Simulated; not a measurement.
# Cu3Au (Auricupride) (Pm-3m): a series of runs, part 2 of 2

Earlier steps stand in the parts before.

## Step 3: Relaxation of cell and atoms, PBEsol

File input.yaml:

```yaml
crystal:
  lattice:
    - [3.74, 0.0, 0.0]
    - [0.0, 3.74, 0.0]
    - [0.0, 0.0, 3.74]
  atoms:
    - { symbol: Au, position: [0.0, 0.0, 0.0] }
    - { symbol: Cu, position: [0.5, 0.5, 0.0] }
    - { symbol: Cu, position: [0.5, 0.0, 0.5] }
    - { symbol: Cu, position: [0.0, 0.5, 0.5] }
hamiltonian:
  xc: pbesol
  pseudopotentials: { kind: paw }
kpoints:
  mp_grid: { grid: [7, 7, 7] }
scf:
  occupations: { method: fermi_dirac, width: 0.05 }
output:
  forces: true
  stress: true
relax:
  f_tol: 0.01
  max_steps: 40
  cell: { stress_tol: 0.05 }
```

Potentials or basis: built-in PAW.

On the command line:

```sh
$ dft run input.yaml --threads 2 --pin off --max-ram 5632MiB --backend cpu --events-out ev --progress --plain --runs-dir out
```

Standard output:

```text
Warning: RAYON_NUM_THREADS=2 ignored (pool sized by the plan → 2); use --threads N
Engine: dft, x86_64-unknown-linux-gnu
Pseudopotentials: kind: paw
Pseudopotential: Au, paw, valence charge 19, recommended cutoff 420 eV (normal), Au.paw
Pseudopotential: Cu, paw, valence charge 19, recommended cutoff 420 eV (normal), Cu.paw
Functional definition: PBEsol
  exchange = pbesol_x
  correlation = pbesol_c
Crystal: 4 atoms, lattice volume = 52.314 Å³
Basis set: ecut = 420 eV, 1021 PW (Γ), exchange–correlation on 50×50×50 points (8 copies of the dense FFT grid, shifted against one another)
Bands: 46, of which v1, the nominal top of the filled ones, is band 38 counted from 1 (37 counted from 0)
Symmetry: 48 space group operations
Space group: Pm-3m (ITA 221), of the structure as read, at distance tolerance 3.7e-5 Å
k-points: 20 of 343
Non-local potential: Au, projectors of the file, l = 0: 3, l = 1: 2, l = 2: 2, l = 3: 1
Non-local potential: Cu, projectors of the file, l = 0: 3, l = 1: 2, l = 2: 3, l = 3: 1
PAW form: soft (Blöchl's): semilocal exchange-correlation on the pseudo side does not see the compensation charge
PAW frozen core: Au, regenerated for the run's functional, and the local potential with it (the file was generated under x = pbe(κ = 0.804, μ = 0.2195149727645171), c = pbe(β = 0.06672455060314922))
PAW frozen core: Cu, regenerated for the run's functional, and the local potential with it (the file was generated under x = pbe(κ = 0.804, μ = 0.2195149727645171), c = pbe(β = 0.06672455060314922))
PAW one-centre angular grid: Au, 590 points (default); XC on 64 Gauss nodes
PAW one-centre angular grid: Cu, 590 points (default); XC on 64 Gauss nodes
Initial density: superposition of atomic densities (neutral atoms: chi_scale 0, normalization atom), corrected by the library's trained network
Initial wavefunctions: pseudopotential atomic-orbital guess
Functional: x = pbesol(κ = 0.804, μ = 0.12345679012345678), c = pbesol(β = 0.046)
SCF iter   1: F=—  HF=-32773.606297 eV  |F-HF|=—  |Δ(HF+E_count)|=         —  Δρ=1.97e-2  dr2=1.14e-1  ethr=1.77e-3  ⟨swp⟩=6.0  Hψ=3058  notcnv=0  defer=6
preconditioner: auto → Resta (q_TF=auto, 2.904 Å⁻¹)  ε∞=11.5  [insulator: Δε(μ)=0.229 eV  Ē_g=10.529 eV  σ=0.050 eV  W_gap=0.53  n_scr=18 (ndim 8)  ℏωp=34.1 eV  f_vac=0.000  D(μ)=1.71/eV (n_scr^D=18)  ε∞_Penn≈11.5]
SCF iter   2: F=—  HF=-32773.584327 eV  |F-HF|=—  |Δ(HF+E_count)|=   2.20e-2  Δρ=2.34e-3  dr2=2.33e-3  ethr=1.49e-4  ⟨swp⟩=2.0  Hψ=1490  notcnv=0  defer=47
preconditioner: auto → Kerker (q_TF=auto, 2.904 Å⁻¹)  [metal: Δε(μ)=0.028 eV  Ē_g=10.585 eV  σ=0.050 eV  W_gap=0.14  n_scr=18 (ndim 8)  ℏωp=34.1 eV  f_vac=0.000  D(μ)=1.75/eV (n_scr^D=18)]
SCF iter   3: F=—  HF=-32773.583165 eV  |F-HF|=—  |Δ(HF+E_count)|=   1.16e-3  Δρ=2.26e-3  dr2=2.11e-3  ethr=3.06e-6  ⟨swp⟩=2.0  Hψ=1362  notcnv=0  defer=47
[... 43 lines left out ...]
SCF iter   6: F=-32773.595685 eV  HF=-32773.595685 eV  |F-HF|=7.28e-12  |Δ(HF+E_count)|=  7.28e-12  Δρ=1.36e-7  dr2=6.59e-12  ethr=1.00e-12  ⟨swp⟩=4.0  Hψ=3201  notcnv=0
SCF 4 converged in 6 iterations: F = -32773.595685 eV  dr2 = 6.59e-12
relax step   4: F+E_penalty+E_count = -32773.59568481 eV  Δ(F+E_penalty+E_count) = +7.310e-4 eV  max|allowed force component| = 1.282e-28 eV/Å  Δτ_max = 0.0000 Å  P = +0.038 GPa  Ω = 51.150 Å³  stress off target by 3.77e-2 GPa  SCF on the basis re-selected at this cell (its energy is not comparable with the rows above)  (6 SCF iters)
basis re-selected at this cell: Δ(F+E_penalty+E_count) = +7.310e-4 eV, ΔP = +0.016 GPa vs the last step (what re-selecting the basis moved, of the pressure what is left beyond the Pulay correction that the steps carried, after the strain that the cell walked since its last selection, with what the two solves' SCF thresholds leave and, on support functions, any second-order correction that the steps lacked; it is no measure of the basis error at this ecutwfc). This SCF's stress stands 3.77e-2 GPa from its target on what of the cell is left free (relax.cell.stress_tol is 5.00e-2 GPa) and its largest allowed force component is 1.28e-28 eV/Å (relax.f_tol is 1.00e-2 eV/Å): within both
SCF converged after 6 iterations
Free energy (F): -32773.595685 eV
Harris-Foulkes:  -32773.595685 eV  (|F-HF|=7.28e-12)
Internal energy: -32773.582685 eV  (E = F + TS)
E sigma→0 (E₀):  -32773.589185 eV
Entropy (-TS):   -0.012999 eV (-3.250 meV/atom)
Fermi energy:    18.498542 eV
--- Per-component energies (eV) ---
  E_band       = -1227.778788
  E_kinetic    = 1506.142778
  E_local      = -13857.770528  (includes V_loc(G=0)·N_el)
  E_nonlocal   = 1257.350217
  E_hartree    = 6104.788450
  E_xc         = -494.446448
  E_vxc        = -621.846822  (∫ρ·V_xc dr)
  E_paw        = -14449.518529  (= ΣΔE_a)
  E_vpaw       = -1721.233301  (= ΣTr[D̂ρ^β])
  E_aug_tail   = 0.002087  (compensation charges beyond the density's cutoff)
  E_ewald      = -12841.058798
  E_core_change = 0.928086  (= ΣΔE_core)
  E_smearing   = -0.012999  (= −TS)
  E_closure    = 0.000000  (closes the sum)
  Σ components = -32773.595685   (vs F -32773.595685, Δ=0.00e0)
--- Forces (eV/Å), atoms counted from 1 ---
  atom   1  Au     0.00000000    -0.00000000     0.00000000
  atom   2  Cu     0.00000000    -0.00000000     0.00000000
  atom   3  Cu     0.00000000    -0.00000000     0.00000000
  atom   4  Cu    -0.00000000    -0.00000000    -0.00000000
  max |Σ_I F_I| component: 4.97e-28 eV/Å
--- Stress (GPa, compression-positive) ---
        0.037659      -0.000000      -0.000000
       -0.000000       0.037659       0.000000
       -0.000000       0.000000       0.037659
  P = ⅓ Tr σ = 0.0377 GPa (0.377 kbar)
--- Relaxed structure (3 steps of the walk, 3 accepted, 1 SCFs on fresh bases) ---
  F+E_penalty+E_count = -32773.59568481 eV   max|allowed force component| = 1.282e-28 eV/Å   (the final SCF, on the basis selected at the relaxed cell)
  cell:  # Å, volume = 51.1497 Å³
    - [3.712055306230395, -3.209883240645393e-35, -9.629649721936178e-35]
    - [-3.209883240645393e-35, 3.712055306230395, -8.024708101613482e-36]
    - [1.6049416203226964e-34, 0.0, 3.712055306230395]
  atoms:
    - { symbol: Au, position: [-1.2122887907505106e-34, 7.724317958771663e-35, 1.0728219387183817e-36] }
    - { symbol: Cu, position: [0.49999999999999994, 0.49999999999999994, -3.2184658161395253e-36] }
    - { symbol: Cu, position: [0.49999999999999994, -1.2873863264631656e-35, 0.49999999999999994] }
    - { symbol: Cu, position: [1.491222494819221e-34, 0.49999999999999994, 0.49999999999999994] }
```

Wall time 3.2 s (2 threads of Intel Xeon 6975P-C (Granite Rapids), shared host); peak memory 0.43 GiB.

Results:

* Free energy: -32773.5957 eV
* Relaxed volume: 12.79 Å³/atom
* Relaxed cell: a = 3.712 Å, b = 3.712 Å, c = 3.712 Å, α = 90.00°, β = 90.00°, γ = 90.00°
* Space group after relaxing (to 0.05 Å): Pm-3m (No. 221)
* Energy gained by relaxing: 3.3 meV/atom
* Ionic steps: 4
* Pressure after relaxing: 0.0 GPa

The path:
```csv
step,energy change (eV),largest force (eV/Å),volume (Å³)
1,0.0000,0.0000,52.31
2,-0.0136,0.0000,51.29
3,-0.0139,0.0000,51.15
4,-0.0132,0.0000,51.15
```

Final structure:
```xyz
4
Lattice="3.7121 0.0000 0.0000 0.0000 3.7121 0.0000 0.0000 0.0000 3.7121" Properties=species:S:1:pos:R:3 pbc="T T T"
Au    0.0000    0.0000    0.0000
Cu    1.8560    1.8560    0.0000
Cu    1.8560    0.0000    1.8560
Cu    0.0000    1.8560    1.8560
```

Caveat: the plane-wave basis is chosen anew once the cell has moved, so the energies of steps on either side of that aren't comparable; the PAW data sets come from PBE, with cores solved anew for the run's functional, which leaves a small shift of forces and pressure. The run has no spin-orbit coupling, so splittings on Au are missing.

## Step 4: Relaxation of cell and atoms, RPBE

input.yaml: that of step 3 with these lines changed.

```diff
@@ -11,3 +11,3 @@
 hamiltonian:
-  xc: pbesol
+  xc: rpbe
   pseudopotentials: { kind: paw }
```

On the command line:

```sh
$ dft run input.yaml --threads 2 --pin off --max-ram 5632MiB --backend cpu --events-out ev --progress --plain --runs-dir out
```

It took 5.2 s on 2 threads of Intel Xeon 6975P-C (Granite Rapids), shared host; peak memory 0.44 GiB.

The run converged. Its results:

```
Free energy                            : -33054.7554 eV
Relaxed volume                         : 13.95 Å³/atom
Relaxed cell                           : a = 3.822 Å, b = 3.822 Å, c = 3.822 Å, α = 90.00°, β = 90.00°, γ = 90.00°
Space group after relaxing (to 0.05 Å) : Pm-3m (No. 221)
Energy gained by relaxing              : 24.6 meV/atom
Ionic steps                            : 7
Pressure after relaxing                : 0.0 GPa
```

The path:
| step | energy change (eV) | largest force (eV/Å) | volume (Å³) |
| --- | --- | --- | --- |
| 1 | 0.0000 | 0.0000 | 52.31 |
| 2 | -0.0932 | 0.0000 | 55.14 |
| 3 | -0.0962 | 0.0000 | 55.75 |
| 4 | -0.0962 | 0.0000 | 55.84 |
| 5 | -0.0983 | 0.0000 | 55.84 |
| 6 | -0.0983 | 0.0000 | 55.81 |
| 7 | -0.0983 | 0.0000 | 55.81 |

Final structure:
```
Au Cu
1.0
     3.82153    0.00000    0.00000
     0.00000    3.82153    0.00000
     0.00000    0.00000    3.82153
Au Cu
1 3
Direct
  0.00000 0.00000 0.00000
  0.50000 0.50000 0.00000
  0.50000 0.00000 0.50000
  0.00000 0.50000 0.50000
```

Caveat: the plane-wave basis is chosen anew once the cell has moved, so the energies of steps on either side of that aren't comparable; the PAW data sets come from PBE, with cores solved anew for the run's functional, which leaves a small shift of forces and pressure. Zero-point motion and thermal expansion aren't in these numbers.

## Step 5: Overview

```csv
level,pressure (GPa),relaxed volume (Å³/atom)
LDA,0.0,12.36
PBEsol,0.0,12.79
RPBE,0.0,13.95
```

Alike in all rows: task relaxation of cell and atoms; potentials or basis built-in PAW; no spin polarisation; cell relaxed; k mesh 7 × 7 × 7; cutoff (eV) 420; smearing fermi-dirac 0.05 eV.

Caveats: the plane-wave basis is chosen anew once the cell has moved, so the energies of steps on either side of that aren't comparable; the PAW data sets come from PBE, with cores solved anew for the run's functional, which leaves a small shift of forces and pressure.

Total energies depend on the potentials used, so only differences within one code and one set of settings carry meaning.
